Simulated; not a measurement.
This log comes from an electronic-structure code, run on AlBiO3 (R3c) from a database structure. Cell and atoms come from a relaxation with r2SCAN.

Structure:
```cif
data_structure
_symmetry_space_group_name_H-M 'P 1'
_symmetry_Int_Tables_number 1
_cell_length_a 5.4261
_cell_length_b 5.4261
_cell_length_c 5.4261
_cell_angle_alpha 59.346
_cell_angle_beta 59.346
_cell_angle_gamma 59.346
_cell_volume 111.28
loop_
_atom_site_label
_atom_site_type_symbol
_atom_site_fract_x
_atom_site_fract_y
_atom_site_fract_z
_atom_site_occupancy
Al1 Al 0.27843 0.27843 0.27843 1
Al2 Al 0.77843 0.77843 0.77843 1
Bi1 Bi 0.00256 0.00256 0.00256 1
Bi2 Bi 0.50256 0.50256 0.50256 1
O1 O 0.55200 0.07232 0.99820 1
O2 O 0.05200 0.49820 0.57232 1
O3 O 0.99820 0.55200 0.07232 1
O4 O 0.49820 0.57232 0.05200 1
O5 O 0.57232 0.05200 0.49820 1
O6 O 0.07232 0.99820 0.55200 1
```

What the program printed (shortened):
```
scf.n_extra_bands = 6 over 36 filled bands (N_el = 72.0): the run solves 42 bands
Functional definition: PBE
Crystal: 10 atoms, lattice volume = 111.285 Å³
Basis set: ecut = 420 eV, 2151 PW (Γ)
Symmetry: 6 space group operations
Space group: R3c (ITA 161)
k-points: 32 of 216 (time reversal used)
preconditioner: auto → Resta (q_TF=auto, 2.537 Å⁻¹)  ε∞=4.4  [insulator: Δε(μ)=2.995 eV  σ=0.020 eV  ℏωp=29.9 eV]
NSCF: frozen V_eff on 73 k-points
Free energy (F): -29278.295120 eV
Fermi energy:    12.212842 eV
--- Per-component energies (eV) ---
  E_band       = -4.833868
  E_kinetic    = 1721.591006
  E_local      = -4295.651730
  E_nonlocal   = 1435.362994
  E_hartree    = 1427.360273
  E_xc         = -835.221224
  E_vxc        = -925.031740
  E_paw        = -23210.305229
  E_vpaw       = -795.838455
  E_ewald      = -5521.445435
--- Forces (eV/Å), atoms counted from 1 ---
  atom   1  Al      0.00000      0.00000      0.01877
  atom   2  Al      0.00000      0.00000      0.01877
  atom   3  Bi      0.00000      0.00000      0.38038
  atom   4  Bi      0.00000      0.00000      0.38038
  atom   5  O     -0.07797    -0.02048    -0.13306
  atom   6  O     -0.05673    -0.05728    -0.13306
  atom   7  O       0.05673    -0.05728    -0.13306
  atom   8  O     -0.02125      0.07777    -0.13306
  atom   9  O       0.07797    -0.02048    -0.13306
  atom  10  O       0.02125      0.07777    -0.13306
--- Stress (GPa, compression-positive) ---
        5.546549       0.000000       0.000000
        0.000000       5.546549       0.000000
        0.000000       0.000000       6.309856
  P = ⅓ Tr σ = 5.8010 GPa (58.010 kbar)
--- Band table (eV; the first three rows and the last of 32) ---
  k-point 0: bands = […, 9.5922, 9.5922, 9.6985, 10.3954, 10.3954, 10.6261, 16.8918, 16.8918, 17.4301, 17.5215, …]
  k-point 1: bands = […, 9.5512, 9.6329, 9.6843, 10.2711, 10.3116, 10.6430, 16.2994, 16.5553, 16.9635, 17.3114, …]
  k-point 2: bands = […, 9.6476, 9.7276, 9.7589, 10.0049, 10.0835, 10.5776, 15.1535, 15.3625, 16.6539, 16.8842, …]
  k-point 31: bands = […, 9.7341, 9.7341, 9.7341, 9.7341, 10.4513, 10.4513, 14.5431, 14.5431, 16.7896, 16.7896, …]
```

Question: Which of these blocks stood in the input: relax, gw, phonons, dielectric, magnetization (spin_orbit)?

Answer: None of them. A single point prints forces and stress when the output block asks for them.

Question: Which k mesh was typed?

Answer: 6×6×6, Γ-centred.

Question: How were the bands filled?

Answer: With smearing of width σ = 0.02 eV (Fermi-Dirac in this run).

Command: `dft run input.yaml --threads 4 --pin off --max-ram 6451MiB --backend cpu --events-out ev --progress --plain --runs-dir out`. It took 17 s on 4 threads of Intel(R) Xeon(R) Processor @ 2.50GHz (Skylake/Cascade Lake) (shared host), load about 0.9 per core; peak host memory 0.59 GiB.

(Simulation; spin polarisation is off.)

Spin-orbit coupling is left out; in compounds of Pb, Bi, Tl or Hg it can lower a gap by up to about 1 eV, split its edges or invert the bands.
